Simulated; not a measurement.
I need the levels without and with spin-orbit coupling of ZnCdS2, space group P-4m2. Use the DFT code, driven from Python. Use (first run): LDA, PAW, the default cutoff (420 eV here), 6×6×4 k-points, fixed occupations.

Contents of `POSCAR`:
```text
ZnCdS2
1.0
   3.95435425    0.00000000    0.00000000
   0.00000000    3.95435425    0.00000000
   0.00000000    0.00000000    5.71911689
Zn Cd S
1 1 2
Direct
   0.00000000    0.00000000    0.50000000
   0.50000000    0.50000000    0.00000000
   0.50000000    0.00000000    0.27642094
   0.00000000    0.50000000    0.72357906
```

Script `zncds2_soc.py`:
```python
"""Levels of ZnCdS2 without and with spin-orbit coupling."""

import dft as az
from ase.io import read

SETTINGS = {
    "kgrid": (6, 6, 4),
    "occupations": "fixed",
    "xc": "lda",
}

atoms = read("POSCAR", format="vasp")
xtal = az.Crystal.from_ase(atoms)

calculation = xtal.calculation()
calculation = calculation.kpoints(*SETTINGS["kgrid"])
calculation = calculation.occupations(SETTINGS["occupations"]).functional(SETTINGS["xc"])
calculation = calculation.band_table()
for label, variant in (("scalar-relativistic", calculation), ("spin-orbit", calculation.spin(soc=True))):
    data = variant.run().report
    zero = data["band_edges_ev"][0] if data.get("band_edges_ev") else data["fermi_energy_ev"]
    near = [round(e - zero, 3) for e in data["eigenvalues_ev"][0] if abs(e - zero) < 3]
    print(label)
    print("  band edges (eV):", [round(e, 3) for e in data.get("band_edges_ev") or []] or "none reported")
    print("  levels at k =", data["kpoints_frac"][0], "within 3 eV of the zero:", near)
```

```console
$ python zncds2_soc.py
DeckWarning: basis.ecutwfc = 420 eV, auto-derived from the records' recommended cutoffs: set by Zn (normal level)
scalar-relativistic
  band edges (eV): [6.123, 7.29]
  levels at k = [0.0, 0.0, 0.0] within 3 eV of the zero: [-2.098, -2.098, -0.195, -0.0, 0.0, 1.167]
spin-orbit
  band edges (eV): [6.142, 7.291]
  levels at k = [0.0, 0.0, 0.0] within 3 eV of the zero: [-2.123, -2.123, -2.116, -2.116, -0.22, -0.22, -0.032, -0.032, -0.0, 0.0, 1.148, 1.148]
```
(Warnings from the package without file and line, repeats left out.)

Caveats:
- The computed bands are complete only to about 4.3 eV above the Fermi level.
- This cell is a computed structure, which may not be the phase found in nature.
- Gaps and levels are Kohn-Sham values on a finite set of k-points.
- With spin-orbit coupling each level holds one electron and, with inversion or at time-reversal points, comes in pairs; a window in energy can cut a split set.
- It ran for 45 s on 1 thread of Arm Neoverse V2 (shared host), peak memory 0.78 GiB.
